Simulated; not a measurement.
## What is wrong with this input? (Mn₃Al)

The input below was meant for crystalline Mn₃Al, with PBEsol, plane waves and PAW. Its settings were carried over from an input for a code that works in rydberg.

```yaml
crystal:
  lattice:
    - [0.0, 2.858028, 2.858028]
    - [2.858028, 0.0, 2.858028]
    - [2.858028, 2.858028, 0.0]
  atoms:
    - { symbol: Mn, position: [0.75, 0.75, 0.75], spin: -1.26 }
    - { symbol: Mn, position: [0.25, 0.25, 0.25], spin: -1.26 }
    - { symbol: Mn, position: [0.0, 0.0, 0.0], spin: 2.54 }
    - { symbol: Al, position: [0.5, 0.5, 0.5] }
basis:
  ecutwfc: 40
kpoints:
  mp_grid: { grid: [12, 12, 12] }
hamiltonian:
  xc: pbesol
scf:
  occupations: { method: gaussian, width: 0.1 }
  max_iter: 88
output:
  forces: true
  stress: true
  eigenvalues: true
  populations: true
magnetization:
  spin_polarized: true
```

Command:

```bash
dft run input.yaml --threads 1 --pin off --max-ram 2560MiB --backend cpu --events-out ev --progress --plain --runs-dir out
```

The program printed:

```text
Error: inconsistent input (basis.ecutwfc, kpoints): the smallest per-k basis holds n_pw = 21 plane waves (k-point 43, counted from 0 among those solved) but the deck needs at least 25 band(s) per channel, and no run solves more bands than the smallest per-k basis has plane waves; raise basis.ecutwfc until the smallest per-k basis, which caps the automatic band count, holds at least 25 plane waves
```

**Question.** Name the fault and the cure.

**Answer.** The fault is a cutoff meant in rydberg typed as eV. A bare number is read in eV; 1 Ry is 13.606 eV. The cure is a cutoff in eV, here the recommended one.

Mended input, as a difference (which also takes the iteration limit and starting moments of the reference run):

```diff
 crystal:
   atoms:
-    - { symbol: Mn, position: [0.75, 0.75, 0.75], spin: -1.26 }
-    - { symbol: Mn, position: [0.25, 0.25, 0.25], spin: -1.26 }
-    - { symbol: Mn, position: [0.0, 0.0, 0.0], spin: 2.54 }
+    - { symbol: Mn, position: [0.75, 0.75, 0.75], spin: 1.05 }
+    - { symbol: Mn, position: [0.25, 0.25, 0.25], spin: 1.05 }
+    - { symbol: Mn, position: [0.0, 0.0, 0.0], spin: 0.97 }
 basis:
-  ecutwfc: 40
+  ecutwfc: 420
 scf:
-  max_iter: 88
```

With the mended input the run converges and gives no gap, a pressure of -2.70 GPa.

The mended run took 110 s on 1 thread of Intel(R) Xeon(R) Platinum 8259CL CPU @ 2.50GHz (Skylake/Cascade Lake) (shared host), peak memory 0.87 GiB.